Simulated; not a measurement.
## Defect calculation, host Si

Level of theory: DFT PBE, scalar-relativistic, plane waves, PAW. Run with 420 eV cutoff, 2×2×2 k-mesh, shifted by half a step, Gaussian smearing of 0.01 eV, collinear spin in charge +1 alone.

Host crystal, relaxed:

```xyz
2
Lattice="0.0000 2.7350 2.7350 2.7350 0.0000 2.7350 2.7350 2.7350 0.0000" Properties=species:S:1:pos:R:3 pbc="T T T"
Si    4.1026    4.1026    4.1026
Si    2.7350    2.7350    2.7350
```

Supercell of 32 atoms, rows in host cell vectors: -1 3 -1; 3 -1 -1; -1 -1 -1. Atoms relax at the host's cell from a start displaced at random by 0.06 Å near the defect, so other minima may exist. The cell is small, so energies carry finite-size errors of tenths of an eV. The host's Kohn–Sham gap is 0.61 eV. Atoms are taken from and returned to the elements' standard states. Charged cells are corrected for image charges with the computed static dielectric tensor (mean 13.0) and aligned with the host's potential at far atoms (alignment terms reach 0.71 eV; the program doubts the alignment in some charges, where it is up to 0.71 eV). No band-filling term is added, and the Fermi level counts from the host's valence band top.

Spin-orbit coupling is left out, which matters for the bands and energies of heavy elements.

The defect is a foreign atom on a Si site at (0.750, 0.750, 0.750) of the host cell.

| charge | E_f at the valence band top (eV) | over the neutral state (eV) | moment (μB) | largest move (Å) | atoms near the site |
| --- | --- | --- | --- | --- | --- |
| +2 | 1.32 | -0.33 | 0.00 | 0.26 | 3 Si at 2.62 Å, 1 Si at 2.63 Å |
| +1 | 1.31 | -0.33 | 0.50 | 0.27 | 4 Si at 2.64 Å |
| 0 | 1.64 | 0.00 | 0.00 | 0.30 | 4 Si at 2.67 Å |

Among the charges computed the stable one is +1 at the valence band top, changing to 0 at 0.33 eV. In charge +1 the cell has partly filled bands: a level of the defect may be part filled, the carrier may sit in the host's bands, or levels may cross between the k points, so transitions that involve it are doubtful. Without the alignment that the program doubts, the level (+2/+1) would lie at 0.28 eV, inside the gap, so these runs don't decide whether the defect changes charge there. Without the alignment that the program doubts, the level (+1/0) would lie at 0.75 eV, outside the gap, so these runs don't decide whether the defect changes charge there. Fractional moments come from partly filled bands of the small cell.

Question: Which element is it? Judge by the nearest distance in charge 0 and covalent radii.
A. Sr
B. B
C. Te
D. O
E. Co

Answer: C. The nearest neighbour is Si at 2.67 Å, and the summed covalent radii with Si are 1.95 Å for B, 2.37 Å for Co, 1.77 Å for O, 3.06 Å for Sr, 2.49 Å for Te, so Te fits best. Bonds can miss such sums by a tenth of an ångström or more.

Cost: 4 runs of about 15 core-minutes in all, on Intel Xeon Processor @ 2.10GHz (Emerald Rapids) (shared hosts).